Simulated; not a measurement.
# MoIr: LAPW beside PAW, part 2 of 2

The same cell of MoIr is computed with all-electron LAPW, PAW with frozen cores and all-electron PAW on datasets made for the crystal, to set the results side by side.

DFT PBE; a database cell (COD). «Crystal datasets» are all-electron PAW datasets made for this crystal. Earlier steps stand in the parts before.

## 3. PAW with frozen cores

input.yaml reads:

```yaml
crystal:
  lattice:
    - [4.429, 0.0, 0.0]
    - [0.0, 2.752, 0.0]
    - [0.0, 0.0, 4.804]
  atoms:
    - { symbol: Mo, position: [0.25, 0.0, 0.167] }
    - { symbol: Mo, position: [0.75, 0.0, 0.833] }
    - { symbol: Ir, position: [0.25, 0.5, 0.667] }
    - { symbol: Ir, position: [0.75, 0.5, 0.333] }
kpoints:
  mp_grid: { grid: [9, 15, 9] }
  band_path:
    path:
      - [0.0, 0.0, 0.0]
      - [0.5, 0.0, 0.0]
      - [0.5, 0.5, 0.0]
      - [0.0, 0.5, 0.0]
      - [0.0, 0.0, 0.0]
      - [0.0, 0.0, 0.5]
      - [0.5, 0.0, 0.5]
      - [0.5, 0.5, 0.5]
      - [0.0, 0.5, 0.5]
    npoints: 8
scf:
  occupations: { method: fermi_dirac, width: 0.05 }
hamiltonian:
  xc: pbe
  pseudopotentials: { kind: paw }
output:
  forces: true
  stress: true
  eigenvalues: true
  efg: { contact_densities: true }
  populations: true
  bader: true
  dos: { projected: true, de: 0.2, e_range: [-14, 8] }
```

Output:

```text
Mo, Ir: output.efg is read without spin–orbit coupling, which moves field gradients at and beside such atoms by some per cent and up to a factor of two; PAW files take it under magnetization.noncollinear and magnetization.spin_orbit
Engine: dft
Pseudopotentials: kind: paw
Pseudopotential: Mo, paw, valence charge 14, recommended cutoff 420 eV (normal)
Pseudopotential: Ir, paw, valence charge 17, recommended cutoff 420 eV (normal)
Functional definition: PBE
  parameter kappa = 0.804
  parameter beta = 0.06672455060314922
  exchange = pbe_x(kappa = kappa, mu = beta*pi^2/3)
  correlation = pbe_c(beta = beta)
Crystal: 4 atoms, lattice volume = 58.554 Å³
Basis set: ecut = 420 eV, 1143 PW (Γ), exchange–correlation on 60×40×72 points (8 copies of the dense FFT grid, shifted against one another)
Bands: 38, of which v1, the nominal top of the filled ones, is band 31 counted from 1 (30 counted from 0)
Symmetry: 8 space group operations
Space group: Pmma (ITA 51), of the structure as read, at distance tolerance 3.9e-5 Å
k-points: 200 of 1215
Non-local potential: Mo, projectors of the file, l = 0: 3, l = 1: 2, l = 2: 2, l = 3: 1
Non-local potential: Ir, projectors of the file, l = 0: 3, l = 1: 2, l = 2: 2, l = 3: 1
PAW form: soft (Blöchl's): semilocal exchange-correlation on the pseudo side does not see the compensation charge
PAW one-centre angular grid: Mo, 590 points (default); XC on 64 Gauss nodes
PAW one-centre angular grid: Ir, 590 points (default); XC on 64 Gauss nodes
Initial density: superposition of atomic densities (neutral atoms: chi_scale 0, normalization atom), corrected by the library's trained network
Initial wavefunctions: pseudopotential atomic-orbital guess
Functional: x = pbe(κ = 0.804, μ = 0.2195149727645171), c = pbe(β = 0.06672455060314922)
SCF iter   1: F=—  HF=-33783.948383 eV  |F-HF|=—  |Δ(HF+E_count)|=         —  Δρ=8.94e-3  dr2=4.56e-2  ethr=1.77e-3  ⟨swp⟩=5.7  Hψ=25698  notcnv=0  defer=9
preconditioner: auto → Kerker (q_TF=auto, 2.754 Å⁻¹)  [metal: Δε(μ)=0.004 eV  Ē_g=5.574 eV  σ=0.050 eV  W_gap=0.02  n_scr=20 (ndim 8)  ℏωp=26.6 eV  f_vac=0.000  D(μ)=2.89/eV (n_scr^D=26)]
SCF iter   2: F=—  HF=-33783.950896 eV  |F-HF|=—  |Δ(HF+E_count)|=   2.51e-3  Δρ=5.10e-3  dr2=1.47e-2  ethr=7.36e-5  ⟨swp⟩=1.1  Hψ=9234  notcnv=0  defer=56
SCF iter   3: F=—  HF=-33783.951498 eV  |F-HF|=—  |Δ(HF+E_count)|=   6.01e-4  Δρ=4.75e-4  dr2=1.07e-4  ethr=2.37e-5  ⟨swp⟩=2.1  Hψ=8904  notcnv=0  defer=56
SCF iter   4: F=—  HF=-33783.951485 eV  |F-HF|=—  |Δ(HF+E_count)|=   1.27e-5  Δρ=9.14e-5  dr2=6.36e-6  ethr=1.72e-7  ⟨swp⟩=2.0  Hψ=10570  notcnv=0  defer=56
SCF iter   5: F=—  HF=-33783.951468 eV  |F-HF|=—  |Δ(HF+E_count)|=   1.74e-5  Δρ=2.76e-5  dr2=4.37e-7  ethr=1.03e-8  ⟨swp⟩=1.8  Hψ=9217  notcnv=0  defer=56
SCF iter   6: F=-33783.951468 eV  HF=-33783.951468 eV  |F-HF|=6.10e-9  |Δ(HF+E_count)|=   1.68e-8  Δρ=4.80e-6  dr2=1.56e-8  ethr=1.61e-10  ⟨swp⟩=7.1  Hψ=26801  notcnv=0
SCF 1 converged in 6 iterations: F = -33783.951468 eV  dr2 = 1.56e-8
NSCF: frozen V_eff on 65 k-points
SCF converged after 6 iterations
Free energy (F): -33783.951468 eV
Harris-Foulkes:  -33783.951468 eV  (|F-HF|=6.10e-9)
Internal energy: -33783.928033 eV  (E = F + TS)
E sigma→0 (E₀):  -33783.939750 eV
Entropy (-TS):   -0.023434 eV (-5.859 meV/atom)
Fermi energy:    23.337416 eV
--- Per-component energies (eV) ---
  E_band       = -269.832443
  E_kinetic    = 2130.157197
  E_local      = -3752.065339  (includes V_loc(G=0)·N_el)
  E_nonlocal   = 430.035239
  E_hartree    = 1367.229670
  E_xc         = -904.928896
  E_vxc        = -1060.965358  (∫ρ·V_xc dr)
  E_paw        = -24849.128914  (= ΣΔE_a)
  E_vpaw       = -751.453909  (= ΣTr[D̂ρ^β])
  E_aug_tail   = 0.000195  (compensation charges beyond the density's cutoff)
  E_ewald      = -8205.227184
  E_smearing   = -0.023434  (= −TS)
  E_closure    = -0.000000  (closes the sum)
  Σ components = -33783.951468   (vs F -33783.951468, Δ=0.00e0)
--- Forces (eV/Å), atoms counted from 1 ---
  atom   1  Mo     0.00000000     0.00000000     0.16777615
  atom   2  Mo     0.00000000     0.00000000    -0.16777615
  atom   3  Ir     0.00000000     0.00000000     0.65316418
  atom   4  Ir     0.00000000     0.00000000    -0.65316418
  max |Σ_I F_I| component: 0.00e0 eV/Å
--- Stress (GPa, compression-positive) ---
        6.736600       0.000000       0.000000
        0.000000       6.651294       0.000000
        0.000000       0.000000       7.570786
  P = ⅓ Tr σ = 6.9862 GPa (69.862 kbar)
--- PAW observables at the nuclei: V_zz in 10²¹ V/m², potentials from the cell's mean, atoms counted from 1 ---
  atom   1  Mo V_zz =    -4.734026   η = 0.1181   by run symmetry: allowed
            electrostatic potential = -6367.289970 V   contact ρ = 595271.817340 e/Å³
  atom   2  Mo V_zz =    -4.734026   η = 0.1181   by run symmetry: allowed
            electrostatic potential = -6367.289970 V   contact ρ = 595271.817340 e/Å³
  atom   3  Ir V_zz =    -6.481132   η = 0.6086   by run symmetry: allowed
            electrostatic potential = -15794.524064 V   contact ρ = 11166218.871484 e/Å³
  atom   4  Ir V_zz =    -6.481132   η = 0.6086   by run symmetry: allowed
            electrostatic potential = -15794.524064 V   contact ρ = 11166218.871484 e/Å³
--- Band table (eV; the first three rows and the last of 200) ---
  k-point 0: bands = ["-68.8486", "-68.8283", "-37.5368", "-37.4237", "-25.8652", "-25.7842", "-25.6717", "-25.6174", "-25.5622", "-25.5271", "-11.8493", "-11.7376", "-11.4706", "-11.2662", "-11.1429", "-11.0584", "14.4059", "16.7513", "17.2347", "17.8458", "17.8830", "20.6963", "20.8082", "21.0372", "21.0396", "21.3705", "21.7252", "22.0128", "22.1816", "22.3410", "22.4730", "22.8998", "24.3182", "25.8047", "25.9160", "26.2707", "26.7798", "26.9056"]
  k-point 1: bands = ["-68.8485", "-68.8284", "-37.5369", "-37.4239", "-25.8648", "-25.7832", "-25.6709", "-25.6178", "-25.5621", "-25.5272", "-11.8493", "-11.7390", "-11.4759", "-11.2664", "-11.1434", "-11.0584", "14.5189", "16.8258", "17.2874", "17.8577", "17.9661", "20.5692", "20.7296", "21.1223", "21.1721", "21.3625", "21.8002", "21.9433", "22.0100", "22.2836", "22.4514", "22.8044", "23.7643", "25.9353", "26.0972", "26.5251", "26.5718", "26.9119"]
  k-point 2: bands = ["-68.8485", "-68.8284", "-37.5373", "-37.4242", "-25.8639", "-25.7805", "-25.6689", "-25.6187", "-25.5618", "-25.5274", "-11.8492", "-11.7424", "-11.4893", "-11.2670", "-11.1446", "-11.0584", "14.8415", "16.9928", "17.4427", "17.8927", "18.2084", "20.1514", "20.8249", "21.2160", "21.2701", "21.3649", "21.6529", "21.8432", "22.0092", "22.1293", "22.3357", "22.4830", "23.1435", "25.6349", "25.9816", "26.0615", "26.0951", "26.9283"]
  k-point 199: bands = ["-68.8221", "-68.8187", "-37.3877", "-37.3689", "-25.9110", "-25.9030", "-25.8067", "-25.7927", "-25.5974", "-25.5876", "-11.9713", "-11.9511", "-11.7365", "-11.7175", "-11.2652", "-11.2290", "16.9259", "17.2089", "17.2827", "17.4395", "18.7811", "18.8788", "19.0576", "19.1557", "21.8418", "22.5582", "23.0249", "23.3102", "23.8998", "23.9881", "24.3577", "24.6391", "25.4343", "25.6246", "26.5686", "26.7443", "27.0419", "27.5389"]
--- Löwdin populations: 4 sites ---
  site symbol       q [e]
     0     Mo     14.0772
     1     Mo     14.0772
     2     Ir     16.6751
     3     Ir     16.6751
  spilling = 0.007991 (of n_electrons = 62.000000)
--- Bader charges: 4 sites ---
  site symbol  charge [e]  shift [e]
     0     Mo      0.7800     0.0005
     1     Mo      0.7800     0.0005
     2     Ir     -0.7800     0.0005
     3     Ir     -0.7800     0.0005
  estimated error of the sums over rays = 6.3e-4 e
```

Run time: 34 s. Hardware: 1 thread, shared host.

In short: pressure 6.99 GPa; no gap; largest force 0.653 eV/Å; Vzz Mo1 -4.73 (η = 0.12), Ir3 -6.48 (η = 0.61) (10²¹ V/m²).

```
atom  Bader charge (e)  basin volume (Å³)
 Mo1             +0.78              12.67
 Ir3             -0.78              16.61
```

## 4. All-electron PAW on datasets made for the crystal

input.yaml: that of step 3 with these lines changed.

```diff
@@ -28,3 +28,3 @@
   xc: pbe
-  pseudopotentials: { kind: paw }
+  pseudopotentials: { kind: all_electron, datasets: crystal }
 output:
@@ -34,4 +34 @@
   efg: { contact_densities: true }
-  populations: true
-  bader: true
-  dos: { projected: true, de: 0.2, e_range: [-14, 8] }
```

Output, cut to the lines that bear on the results:

```text
[...]
band count auto-derived: 41 (N_el = 62.0; filled up to band 31; 38 by the electrons, moments and atoms)
Mo, Ir: output.efg is read without spin–orbit coupling, which moves field gradients at and beside such atoms by some per cent and up to a factor of two; PAW files take it under magnetization.noncollinear and magnetization.spin_orbit
[...]
[... 1 set-up line as earlier in the session ...]
Pseudopotential: Mo, paw, valence charge 14, recommended cutoff 280 eV (normal), Koelling and Harmon's equation, gaussian nucleus
Pseudopotential: Ir, paw, valence charge 17, recommended cutoff 280 eV (normal), Koelling and Harmon's equation, gaussian nucleus
[... 1 set-up line as earlier in the session ...]
[...]
Crystal: 4 atoms, lattice volume = 58.554 Å³
Basis set: ecut = 280 eV, 627 PW (Γ), exchange–correlation on 50×32×54 points (8 copies of the dense FFT grid, shifted against one another)
[...]
--- Stress (GPa, compression-positive) ---
        6.722171       0.000000       0.000000
        0.000000       6.641449       0.000000
        0.000000       0.000000       7.563687
  P = ⅓ Tr σ = 6.9758 GPa (69.758 kbar)
--- PAW observables at the nuclei: V_zz in 10²¹ V/m², potentials from the cell's mean, atoms counted from 1 ---
  atom   1  Mo V_zz =    -4.741074   η = 0.1188   by run symmetry: allowed
            electrostatic potential = -6367.380700 V   contact ρ = 595325.936757 e/Å³
  atom   2  Mo V_zz =    -4.741074   η = 0.1188   by run symmetry: allowed
            electrostatic potential = -6367.380700 V   contact ρ = 595325.936757 e/Å³
  atom   3  Ir V_zz =    -6.350712   η = 0.6115   by run symmetry: allowed
            electrostatic potential = -15794.464908 V   contact ρ = 11160035.356133 e/Å³
  atom   4  Ir V_zz =    -6.350712   η = 0.6115   by run symmetry: allowed
            electrostatic potential = -15794.464908 V   contact ρ = 11160035.356133 e/Å³
--- Band table (eV; the first three rows and the last of 200) ---
[...]
```

It took 58 s on 1 thread, shared host.

In short: pressure 6.98 GPa; no gap; largest force 0.652 eV/Å; Vzz Mo1 -4.74 (η = 0.12), Ir3 -6.35 (η = 0.61) (10²¹ V/m²).

```
atom  contact density (e/Å³)
 Mo1                595325.9
 Ir3            1.116004e+07
```

## 5. Comparison

```
          method  pressure (GPa)  largest force (eV/Å)  Vzz Mo1 (10²¹ V/m²)  Vzz Ir3 (10²¹ V/m²)  SCF cycles, all passes
            LAPW            6.97                 0.652                    –                    –                      11
             PAW            6.99                 0.653                -4.73                -6.48                       6
crystal datasets            6.98                 0.652                -4.74                -6.35                      12
```

## 6. What came out

This closing draws on all 2 parts.

| quantity | value |
| --- | --- |
| pressure | LAPW 6.97, PAW 6.99, crystal datasets 6.98 GPa |
| gap (LAPW) | none |
| largest force | LAPW 0.652, PAW 0.653, crystal datasets 0.652 eV/Å |
| Bader charges (PAW) | Mo1 +0.78, Ir3 -0.78 e |

What this shows: At this geometry the cell is under compression of 7.0 GPa, so it would expand if let go. There is no gap at this level; the crystal is a metal here. Mo 4d carries the largest share, 57 %, of the projected states within 0.3 eV of the Fermi level. The projection holds only the free atom's occupied shells (Mo 5s, Mo 4d, Ir 6s, Ir 5d in this range). The field gradient at Ir3, the largest by crystal datasets, is -6.48 by PAW and -6.35 by crystal datasets (10²¹ V/m²), within 5 %. No spin–orbit coupling: at heavy atoms the gradients can be off by tens of per cent for that reason. In pressure, PAW differs from LAPW by +0.01 GPa. The forces differ by at most 1 meV/Å in a component, on a largest force of 0.652 eV/Å. LAPW took about 7 times as long as PAW (4 min against 34 s, on a shared host and with the outputs that each input asks for). Spin-orbit coupling is left out, though the cell holds Ir; in elements this heavy it can shift bands and gaps by tenths of an eV.
